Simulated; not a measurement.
# Straining TiRh

Method: DFT PBEsol, scalar-relativistic, plane waves, PAW. (420 eV cutoff, 18×18×16 k-mesh, Gaussian smearing of 0.10 eV, no spin polarisation)

Reference structure (relaxed):

```yaml
crystal:
  lattice:
    - [2.92635, 0.00000, 0.00000]
    - [0.00000, 2.92635, 0.00000]
    - [0.00000, 0.00000, 3.37021]
  atoms:
    - { symbol: Ti, position: [0.50000, 0.50000, 0.50000] }
    - { symbol: Rh, position: [0.00000, 0.00000, 0.00000] }
```

Deformation: shear that moves c along a by the strain times its height over the a-b plane, the cell held and the atoms relaxed, all within the symmetry that the strain leaves. Energies are extrapolated to zero smearing. On this cell's mesh the reference holds a stress of up to 0.61 GPa.

(1) Give the structure at +6.0 %.

Answers

(1)
```yaml
crystal:
  lattice:
    - [2.92635, 0.00000, 0.00000]
    - [0.00000, 2.92635, 0.00000]
    - [0.20221, 0.00000, 3.37021]
  atoms:
    - { symbol: Ti, position: [0.50000, 0.50000, 0.50000] }
    - { symbol: Rh, position: [0.00000, 0.00000, 0.00000] }
```
Space group P2/m (10), 9.2 meV/atom over the relaxed crystal.

Time and hardware: 6 of the runs behind this (PBEsol single point; inputs of 2 atoms) took 8.8 to 75 s of wall time each (median 62 s), on one thread of Arm Neoverse N1 or Arm Neoverse V2. The hosts were shared, and the program was a development build.
